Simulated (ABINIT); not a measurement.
# Fe (Im-3m) in ABINIT: notebook, part 2 of 2

ABINIT 10.8.3 (patched build).

### 3 Equation of state, LDA, collinear spin, ferromagnetic start

run.abi

```
# Datasets: one volume each
ndtset 7
getwfk -1
scalecart1 3*0.9795861087
scalecart2 3*0.9864848297
scalecart3 3*0.9932883884
scalecart4 3*1.0000000000
scalecart5 3*1.0066227096
scalecart6 3*1.0131594038
scalecart7 3*1.0196128224

# Pseudopotentials
pp_dirpath "./"
pseudos "Fe.LDA_PW-JTH.xml"

# Structure
acell 3*1.0
rprim
    -2.7268747978     2.7268747978     2.7268747978
     2.7268747978    -2.7268747978     2.7268747978
     2.7268747978     2.7268747978    -2.7268747978
ntypat 1
znucl 26
natom 1
typat 1
xred
     0.0000000000     0.0000000000     0.0000000000

# Plane-wave basis
ecut 707.496042 eV
pawecutdg 48.0

# k points
kptopt 1
ngkpt 13 13 13
nshiftk 1
shiftk 0.0 0.0 0.0

# Exchange and correlation
ixc 7

# Bands and occupations
nband 13
occopt 3
tsmear 0.00183747

# Spin
nsppol 2
spinat
     0.0000000000     0.0000000000     3.0000000000

# SCF cycle
nstep 100
tolvrs 1.0e-9

# Output
iomode 3
prtwf 1
prtden 0
prteig 0
prtebands 0
```

Potentials or basis: JTH PAW LDA v2.0.

Run with:

```bash
abinit run.abi > log 2>&1
```

run.abo:

```text
.Version 10.8.3 of ABINIT
 DATASET    1 : space group Im -3 m (#229); Bravais cI (body-center cubic)
================================================================================
 Values of the parameters that define the memory need for DATASET  1.
     intxc =       0    ionmov =       0      iscf =      17    lmnmax =      18
     lnmax =       6     mgfft =      24  mpssoang =       3    mqgrid =    3001
     natom =       1  nloc_mem =       2    nspden =       2   nspinor =       1
    nsppol =       2      nsym =      48    n1xccc =       1    ntypat =       1
    occopt =       3   xclevel =       1
       mpw =         492          nfft =       13824          nkpt =          84
 PAW method is used; the additional fine FFT grid is defined by:
   mgfftf=        30    nfftf =     27000
================================================================================
================================================================================
[... 71 lines left out ...]
 DATASET    7 : space group Im -3 m (#229); Bravais cI (body-center cubic)
================================================================================
 Values of the parameters that define the memory need for DATASET  7.
     intxc =       0    ionmov =       0      iscf =      17    lmnmax =      18
     lnmax =       6     mgfft =      24  mpssoang =       3    mqgrid =    3001
     natom =       1  nloc_mem =       2    nspden =       2   nspinor =       1
    nsppol =       2      nsym =      48    n1xccc =       1    ntypat =       1
    occopt =       3   xclevel =       1
       mpw =         559          nfft =       13824          nkpt =          84
 PAW method is used; the additional fine FFT grid is defined by:
   mgfftf=        32    nfftf =     32768
================================================================================
================================================================================

--------------------------------------------------------------------------------
------------- Echo of variables that govern the present computation ------------
--------------------------------------------------------------------------------
 -outvars: echo values of preprocessed input variables --------
            acell      1.0000000000E+00  1.0000000000E+00  1.0000000000E+00 Bohr
              amu      5.58470000E+01
             ecut      2.60000000E+01 Hartree
           getwfk          -1
                       outvar_i_n : Printing only first  50 k-points.
              ixc           7
           jdtset        1    2    3    4    5    6    7
                       outvar_i_n : Printing only first  50 k-points.
         kptrlatt       13    0    0      0   13    0      0    0   13
          kptrlen1     6.01466988E+01
          kptrlen2     6.05702810E+01
          kptrlen3     6.09880203E+01
          kptrlen4     6.14001140E+01
          kptrlen5     6.18067492E+01
          kptrlen6     6.22081029E+01
          kptrlen7     6.26043436E+01
            natom           1
            nband          13
           ndtset           7
            ngfft          24      24      24
          ngfftdg1         30      30      30
          ngfftdg2         30      30      30
          ngfftdg3         30      30      30
          ngfftdg4         30      30      30
          ngfftdg5         30      30      30
          ngfftdg6         30      30      30
          ngfftdg7         32      32      32
             nkpt          84
           nspden           2
           nsppol           2
            nstep         100
             nsym          48
           ntypat           1
                       prtocc : prtvol=0, do not print more k-points.
                       1.000000  1.000000  1.000000  1.000000  1.000000  1.000000
                       1.000000  1.000000  0.000000  0.000000  0.000000  0.000000
[... 157 lines left out ...]
            rprim2    -2.6900206205E+00  2.6900206205E+00  2.6900206205E+00
                       2.6900206205E+00 -2.6900206205E+00  2.6900206205E+00
                       2.6900206205E+00  2.6900206205E+00 -2.6900206205E+00
            rprim3    -2.7085730733E+00  2.7085730733E+00  2.7085730733E+00
                       2.7085730733E+00 -2.7085730733E+00  2.7085730733E+00
                       2.7085730733E+00  2.7085730733E+00 -2.7085730733E+00
            rprim4    -2.7268747978E+00  2.7268747978E+00  2.7268747978E+00
                       2.7268747978E+00 -2.7268747978E+00  2.7268747978E+00
                       2.7268747978E+00  2.7268747978E+00 -2.7268747978E+00
            rprim5    -2.7449340977E+00  2.7449340977E+00  2.7449340977E+00
                       2.7449340977E+00 -2.7449340977E+00  2.7449340977E+00
                       2.7449340977E+00  2.7449340977E+00 -2.7449340977E+00
            rprim6    -2.7627588444E+00  2.7627588444E+00  2.7627588444E+00
                       2.7627588444E+00 -2.7627588444E+00  2.7627588444E+00
                       2.7627588444E+00  2.7627588444E+00 -2.7627588444E+00
            rprim7    -2.7803565089E+00  2.7803565089E+00  2.7803565089E+00
                       2.7803565089E+00 -2.7803565089E+00  2.7803565089E+00
                       2.7803565089E+00  2.7803565089E+00 -2.7803565089E+00
          spgroup         229
           spinat      0.0000000000E+00  0.0000000000E+00  3.0000000000E+00
           tolvrs      1.00000000E-09
           tsmear      1.83747000E-03 Hartree
            typat      1
           useylm           1
                       outvars : Printing only first  50 k-points.
            znucl       26.00000

================================================================================

 chkinp: Checking input parameters for consistency, jdtset=   1.

 chkinp: Checking input parameters for consistency, jdtset=   2.
[... 46 lines left out ...]
 getcut: wavevector=  0.0000  0.0000  0.0000  ngfft=  30  30  30
         ecut(hartree)=     48.000   => boxcut(ratio)=   2.07906

--- Pseudopotential description ------------------------------------------------
- pspini: atom type   1  psp file is ./Fe.LDA_PW-JTH.xml
 Pseudopotential format is: paw10
 basis_size (lnmax)=  6 (lmn_size= 18), orbitals=   0   0   1   1   2   2
 Spheres core radius: rc_sph= 2.11531574
 Shapefunction is SIN type: shapef(r)=[sin(pi*r/rshp)/(pi*r/rshp)]**2
 Radius for shape functions =  1.80687083
 Compensation charge density is not taken into account in XC energy/potential

   4.86874442E+02                                ecore*ucvol(ha*bohr**3)
--------------------------------------------------------------------------------

================================================================================

--- !BeginCycle
iteration_state: {dtset: 1, }
solver: {iscf: 17, nstep: 100, nline: 4, wfoptalg: 10, }
tolerances: {tolvrs: 1.00E-09, }
...
[... 1329 lines left out ...]
-Cartesian components of stress tensor (GPa)         [Pressure= -3.0006E+01 GPa]
- sigma(1 1)=  3.00062230E+01  sigma(3 2)=  0.00000000E+00
- sigma(2 2)=  3.00062230E+01  sigma(3 1)=  0.00000000E+00
- sigma(3 3)=  3.00062230E+01  sigma(2 1)=  0.00000000E+00

== END DATASET(S) ==============================================================
================================================================================

 -outvars: echo values of variables after computation  --------
            acell      1.0000000000E+00  1.0000000000E+00  1.0000000000E+00 Bohr
           etotal1    -1.2455945739E+02
           etotal2    -1.2455836977E+02
           etotal3    -1.2455711347E+02
           etotal4    -1.2455571837E+02
           etotal5    -1.2455422027E+02
           etotal6    -1.2455264992E+02
           etotal7    -1.2455102510E+02
            fcart1    -0.0000000000E+00 -0.0000000000E+00 -0.0000000000E+00
            fcart2    -0.0000000000E+00 -0.0000000000E+00 -0.0000000000E+00
            fcart3    -0.0000000000E+00 -0.0000000000E+00 -0.0000000000E+00
            fcart4    -0.0000000000E+00 -0.0000000000E+00 -0.0000000000E+00
            fcart5    -0.0000000000E+00 -0.0000000000E+00 -0.0000000000E+00
            fcart6    -0.0000000000E+00 -0.0000000000E+00 -0.0000000000E+00
            fcart7    -0.0000000000E+00 -0.0000000000E+00 -0.0000000000E+00
            rprim1    -2.6712086721E+00  2.6712086721E+00  2.6712086721E+00
                       2.6712086721E+00 -2.6712086721E+00  2.6712086721E+00
                       2.6712086721E+00  2.6712086721E+00 -2.6712086721E+00
[... 17 lines left out ...]
                       2.7803565089E+00  2.7803565089E+00 -2.7803565089E+00
           strten1     6.1518221330E-04  6.1518221330E-04  6.1518221330E-04
                       0.0000000000E+00  0.0000000000E+00  0.0000000000E+00
           strten2     7.2653879630E-04  7.2653879630E-04  7.2653879630E-04
                       0.0000000000E+00  0.0000000000E+00  0.0000000000E+00
           strten3     8.2177262473E-04  8.2177262473E-04  8.2177262473E-04
                       0.0000000000E+00  0.0000000000E+00  0.0000000000E+00
           strten4     8.9793133740E-04  8.9793133740E-04  8.9793133740E-04
                       0.0000000000E+00  0.0000000000E+00  0.0000000000E+00
           strten5     9.4898951165E-04  9.4898951165E-04  9.4898951165E-04
                       0.0000000000E+00  0.0000000000E+00  0.0000000000E+00
           strten6     9.8846661087E-04  9.8846661087E-04  9.8846661087E-04
                       0.0000000000E+00  0.0000000000E+00  0.0000000000E+00
           strten7     1.0198907901E-03  1.0198907901E-03  1.0198907901E-03
                       0.0000000000E+00  0.0000000000E+00  0.0000000000E+00
 Calculation completed.
```

What came out:

| Quantity | Value |
| --- | --- |
| Equilibrium volume | 10.53 Å³/atom (rough: see the caveat) |
| Bulk modulus | 332 GPa (rough) |

Energy against volume, from the lowest point:
| volume (Å³/atom) | energy (meV/atom) |
| --- | --- |
| 11.298 | 0.00 |
| 11.538 | 29.60 |
| 11.778 | 63.78 |
| 12.019 | 101.74 |
| 12.259 | 142.51 |
| 12.499 | 185.24 |
| 12.740 | 229.45 |

Caveat: pressures at fixed basis lie under the slope of the energies; the fit is doubtful: noisy points or a state that changes with volume; the minimum lies near or beyond the end of the volumes run.

### 4 Against experiment

Step 2. A measured bulk modulus of Fe is 166.4 GPa (quoted in “Pressure Induced Densification and Compression in a Reprocessed Borosilicate Glass”, 2018, pmc:5793612); the calculated 202 GPa misses it by +21.4 %. The fit is for a static lattice scaled at fixed shape and fixed fractional positions.
